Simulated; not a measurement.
# Two runs on HfCo

The geometry is COD entry 1525530, unchecked; take it as a test cell.

First run: DFT, PBE, PAW with the program's default frozen-core files, scalar-relativistic.

Command: `dft run input.yaml --threads 1 --pin off --max-ram 3072MiB --backend cpu --events-out ev --progress --plain --runs-dir out` The run took 8.4 s on 1 thread of Intel(R) Xeon(R) Platinum 8259CL CPU @ 2.50GHz (Skylake/Cascade Lake), with other jobs on the host.

```yaml
crystal:
  lattice:
    - [3.164, 0.0, 0.0]
    - [0.0, 3.164, 0.0]
    - [0.0, 0.0, 3.164]
  atoms:
    - { symbol: Hf, position: [0.5, 0.5, 0.5] }
    - { symbol: Co, position: [0.0, 0.0, 0.0] }
kpoints:
  mp_grid: { grid: [12, 12, 12] }
scf:
  occupations: { method: fermi_dirac, width: 0.05 }
hamiltonian:
  xc: pbe
  pseudopotentials: { kind: paw }
output:
  forces: true
  stress: true
  eigenvalues: true
  efg: { contact_densities: true }
```

Result: converged; pressure -1.81 GPa; 6 SCF iterations.

Spin polarisation is left out, and whether a magnetic state lies lower isn't shown here.

No spin–orbit coupling, which matters for the heavy atoms here.

A second input differs as follows:

```diff
@@ -10,5 +10,7 @@
   mp_grid: { grid: [12, 12, 12] }
 scf:
-  occupations: { method: fermi_dirac, width: 0.05 }
+  occupations: { method: fermi_dirac, width: 0.3 }
+  n_extra_bands: 0
+  max_iter: 50
 hamiltonian:
   xc: pbe
```

Q: What is wrong with it, and what does the program do?

A: The fault is too few bands. The run refused before any iteration. The log ends:
```
Error: inconsistent input (scf.n_extra_bands, scf.occupations.method): n_bands = 22 leaves no empty band above the 22 bands per channel that the deck's 43 electrons occupy, and the occupations search for the Fermi level (a smearing at a finite width, or tetrahedra): a level found among occupied bands alone can fill a metal as an insulator; raise scf.n_extra_bands until at least 23 bands are solved (omitted, it auto-derives to 28) (see scf.n_extra_bands in the input reference)
```
